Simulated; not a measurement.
**PdAu: from λ and ω_log to T_c — the program, plane waves and PAW**

Space group R-3m (No. 166), 2 atoms in the cell of the first input below: a = 4.858 Å, b = 4.858 Å, c = 4.858 Å, α = 33.72°, β = 33.72°, γ = 33.72°.

The structure comes from the Materials Project database of computed cells (whether it is a measured phase wasn't checked), relaxed without spin–orbit coupling to zero pressure (pressure 0.0 GPa with this functional, without spin–orbit coupling). Functional: PBEsol.

Input:

```yaml
crystal:
  lattice:
    - [1.4089351094, 0.8134490647, 4.5774992278]
    - [-1.4089351094, 0.8134490647, 4.5774992278]
    - [0.0, -1.6268981293, 4.5774992278]
  atoms:
    - { symbol: Au, position: [0.0, 0.0, 0.0] }
    - { symbol: Pd, position: [0.5, 0.5, 0.5] }
basis:
  ecutwfc: 420
  ecutrho_ratio: 4
kpoints:
  mp_grid: { grid: [14, 14, 14] }
hamiltonian:
  xc: pbesol
scf:
  occupations: { method: methfessel_paxton, width: 0.2 }
output: {}
phonons:
  supercell: [2, 2, 2]
  qpath:
    path:
      - [[0.0, 0.0, 0.0], [0.5, 0.5, 0.5], [0.81228039, 0.18771961, 0.5]]
      - [[0.5, -0.18771961, 0.18771961], [0.5, 0.0, 0.0], [0.0, 0.0, 0.0], [0.34385981, -0.34385981, 0.0]]
      - [[0.65614019, 0.0, 0.34385981], [0.5, 0.0, 0.5], [0.0, 0.0, 0.0]]
    npoints: 6
  electrical_resistivity: { mesh: [28, 28, 28], temperatures: [50, 100, 200, 300, 500] }
  superconductivity: { mesh: [28, 28, 28], eliashberg_equations: false }
```

```bash
dft run input.yaml --threads 8 --pin off --max-ram 15360MiB --backend cpu --events-out ev --progress --plain --runs-dir out
```

Time: 8.8 min on 8 threads of Arm Neoverse V2, on a shared host, peak memory 10 GiB.

On the finest mesh λ = 0.1731, ω_log = 12.754 meV, N(E_F) = 0.617 states per eV, spin and cell. λ by mesh: 28×28×28 0.173, 14×14×14 0.160, 7×7×7 0.147.

**Question.** What T_c does McMillan's formula in the Allen–Dynes form give for μ* = 0.10?

**Answer.** T_c = (ω_log/1.2) exp[−1.04(1+λ)/(λ − μ*(1+0.62λ))] = (148.00 K/1.2) × exp(−1.2200/0.0624) = a value under 10^-6 K, that is no superconductivity at this level.

Caveats: no spin-orbit coupling, which matters for these elements; small supercell, couplings not converged in it.
